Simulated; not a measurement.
# YOF (R-3m), axial (c/a) deformation path

Computed with DFT PBE, scalar-relativistic, plane waves, PAW. Cutoff 420 eV, Γ-centred 12×12×12 k-points, Gaussian smearing of 0.05 eV. No spin polarisation. Energies are free energies at this smearing, counted from the undisturbed cell; pressure is positive in compression.

Zero of the scan (relaxed at this level; it needn't be the usual structure):

```
Y O F
1.0
     1.90975    1.10260    6.36963
    -1.90975    1.10260    6.36963
     0.00000   -2.20519    6.36963
Y O F
2 2 2
Direct
  0.24083 0.24083 0.24083
  0.75917 0.75917 0.75917
  0.12181 0.12181 0.12181
  0.87819 0.87819 0.87819
  0.37007 0.37007 0.37007
  0.62993 0.62993 0.62993
```

At fixed volume and fractional coordinates, lengths along (0.000, 0.000, 1.000) are scaled against those across it; ρ is that ratio over its starting value.

```tsv
ρ	ΔE (meV/atom)
0.800	258.3
0.850	121.2
0.920	27.4
0.960	6.1
1.000	0.0
1.050	7.5
1.100	26.8
1.200	87.7
1.300	168.1
```

(1) Predict the pressure (GPa) at each point.

Answers

(1)
| ρ | pressure (GPa) |
| --- | --- |
| 0.800 | 11.0 |
| 0.850 | 5.3 |
| 0.920 | 1.1 |
| 0.960 | 0.2 |
| 1.000 | 0.0 |
| 1.050 | 0.6 |
| 1.100 | 1.8 |
| 1.200 | 5.6 |
| 1.300 | 10.3 |

Cost: 9 runs of about 0.91 core-minutes in all, on AMD EPYC 9R45 (Zen 5) (shared hosts).